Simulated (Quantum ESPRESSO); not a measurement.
The system is KNbO3.

```
Nb K O
1.0
     4.02918    0.00000    0.00000
     0.00000    4.02918    0.00000
     0.00000    0.00000    4.02918
Nb K O
1 1 3
Direct
  0.50000 0.50000 0.50000
  0.00000 0.00000 0.00000
  0.50000 0.50000 0.00000
  0.50000 0.00000 0.50000
  0.00000 0.50000 0.50000
```

Measurements of this composition are mostly on another form, of space group No. 38.

| Property | Result |
| --- | --- |
| Program | Quantum ESPRESSO 7.5 |
| Task | phonons |
| Functional | rev-vdW-DF2 |
| Potentials or basis | PseudoDojo 0.4.1 SR PBE standard |
| Cutoff | 1143 eV |
| Density cutoff | 4572 eV |
| k mesh | 4 × 4 × 4, shifted |
| Occupations | fermi-dirac, width 0.05 eV |
| Spin | no spin polarisation |
| Mixing beta | 0.5 |
| Most SCF iterations | 120 |
| SCF threshold | 1e-09 Ry |

The cell and the atoms were relaxed first, to 12.85 Å³/atom (a = 4.006 Å, b = 4.006 Å, c = 4.006 Å, α = 90.00°, β = 90.00°, γ = 90.00°), and the response was taken there.

The first run showed a gap, so the response started from a second, tighter run with fixed occupations.

Problem. What is the highest optical frequency at the zone centre, leaving out the macroscopic field of polar modes?

Solution. 487 cm⁻¹, a mode of symmetry T1u (IR).

Optical modes at Γ, degenerate ones joined, polar ones without the macroscopic field:
| cm⁻¹ | components | symmetry | active in | IR intensity, summed ((D/Å)²/amu) |
| --- | --- | --- | --- | --- |
| 149i | 3 | T1u | IR | 239.72 |
| 190 | 3 | T1u | IR | 7.07 |
| 269 | 3 | T2u | silent | 0.00 |
| 487 | 3 | T1u | IR | 48.67 |

Caveat: the potentials were made for another functional, which shifts forces and pressure; some modes are imaginary.

The rev-vdW-DF2 phonon run behind this took 29 min of wall time on one thread of Arm Neoverse N1. The host was shared, so the time is rough.
